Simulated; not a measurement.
**WS$_{2}$: Mo on a W site**

Computed with DFT PBE, scalar-relativistic, plane waves, PAW. Run with 420 eV cutoff, 2×2×2 k-mesh, shifted by half a step, Gaussian smearing of 0.01 eV, collinear spin.

Host crystal, relaxed:

```
CELL_PARAMETERS angstrom
1.59387 0.92022 7.47445
-1.59387 0.92022 7.47445
0.00000 -1.84045 7.47445
ATOMIC_POSITIONS crystal
W 0.00068 0.00068 0.00068
S 0.40407 0.40407 0.40407
S 0.26395 0.26395 0.26395
```

Supercell of 39 atoms, rows in host cell vectors: -2 1 2; 2 -2 1; 1 2 -2. Atoms relax at the host's cell from a start displaced at random by 0.05 Å near the defect, so other minima may exist. The cell is small, so energies carry finite-size errors of tenths of an eV. The host's Kohn–Sham gap is 1.64 eV. Atoms are taken from and returned to the elements' standard states. Charged cells are corrected for image charges with the computed static dielectric tensor (mean 8.8) and aligned with the host's potential at far atoms (alignment terms reach 0.14 eV). No band-filling term is added, and the Fermi level counts from the host's valence band top.

Spin-orbit coupling is left out, which matters for the bands and energies of heavy elements. Starting moments were lost in some runs.

Defect: Mo on a W site set at (0.001, 0.001, 0.001) of the host cell. Before relaxation its nearest neighbours are 6 S at 2.42 Å.

```tsv
charge	E_f at the valence band top (eV)	over the neutral state (eV)	moment (μB)	largest move (Å)	atoms near the site
+1	0.24	0.44	0.50	0.01	6 S at 2.42 Å
0	-0.20	0.00	0.00	0.01	6 S at 2.42 Å
-1	1.84	2.04	0.99	0.02	2 S at 2.42 Å, 4 S at 2.43 Å
```

Among the charges computed the stable one is 0 at the valence band top and stays so across the gap. In charge +1, -1 the extra carrier would gain by moving to a band edge of the host, so it isn't bound in the gap. In charge +1, -1 the cell has partly filled bands: a level of the defect may be part filled, the carrier may sit in the host's bands, or levels may cross between the k points, so transitions that involve it are doubtful. Fractional moments come from partly filled bands of the small cell.

Timing: 7 of the runs behind this took 3.3 s to 7.4 min of wall time each (median 25 s), on 1 to 10 threads of various AMD EPYC and Intel Xeon processors (where recorded). Of these: PBE single point, 8.5 s on 4 threads; PBE relaxation (3 runs), 5.4 to 7.4 min each on 4 threads. Launch command of the longest: `dft run input.yaml --threads 4 --pin off --max-ram 10240MiB --backend cpu --events-out ev --progress --plain --runs-dir out`. This isn't a like-for-like benchmark. Some machines were shared with other jobs. The program was a development build.
